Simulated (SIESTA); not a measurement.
Nb2AsC under changes of volume

One of the cells (14.559 Å³/atom); the others are scaled copies at fixed shape and fractional positions:

```
CELL_PARAMETERS angstrom
3.35724 0.00000 0.00000
-1.67862 2.90746 0.00000
0.00000 0.00000 11.93196
ATOMIC_POSITIONS crystal
Nb 0.33333 0.66667 0.09467
Nb 0.66667 0.33333 0.59467
Nb 0.66667 0.33333 0.90533
Nb 0.33333 0.66667 0.40533
As 0.33333 0.66667 0.75000
As 0.66667 0.33333 0.25000
C 0.00000 0.00000 0.00000
C 0.00000 0.00000 0.50000
```

The cell comes from a database or a generator and needn't be the stable form of this composition.

- Program: SIESTA 5.4.2
- Functional: LDA
- Potentials or basis: PseudoDojo 0.4 standard (LDA files)
- Basis: DZP (energy shift 0.003 Ry; two zetas on semicore shells)
- Grid cutoff: 800 Ry
- Energy shift: 0.003 Ry
- k mesh: 7 × 7 × 2
- Occupations: fermi-dirac, width 0.05 eV
- Spin: no spin polarisation

```tsv
volume (Å³/atom)	energy over the lowest point (meV/atom)	pressure (GPa)	largest force (eV/Å)
13.685	?	?	?
13.976	0.00	0.3	0.029
14.267	3.86	-4.4	0.171
14.559	15.97	-8.7	0.300
14.850	35.46	-12.6	0.421
15.141	61.62	-16.0	0.537
15.432	93.72	-19.1	0.644
```

Q: What does the run at 13.685 Å³/atom give?

A: Energy over the lowest point 5.32 meV/atom; pressure 5.7 GPa; largest force 0.120 eV/Å.

Worked out: A Birch-Murnaghan fit of order 3 (a polynomial in V^(-2/3)) to the other rows has its minimum at 13.99 Å³/atom with B0 = V·E''(V) = 241 GPa and B' = 4.1 at fixed shape and positions, which overstates the stiffness. It gives 5.31 meV/atom at 13.685 Å³/atom, against the run's 5.32, and -dE/dV = 5.6 GPa, against 5.7.

Energies are extrapolated to zero smearing.

Caveats: the basis of atomic orbitals isn't converged, which shifts pressures, moduli and gaps.

Time and hardware: 7 timed runs behind this (LDA single point; inputs of 8 atoms) took 4.9 to 5.5 min of wall time each (median 5.3 min), on one thread of Arm Neoverse V1. Launch command of the longest: `siesta Nb2AsC.fdf > Nb2AsC.out 2>&1`. The hosts were shared with other jobs, which can slow a run.
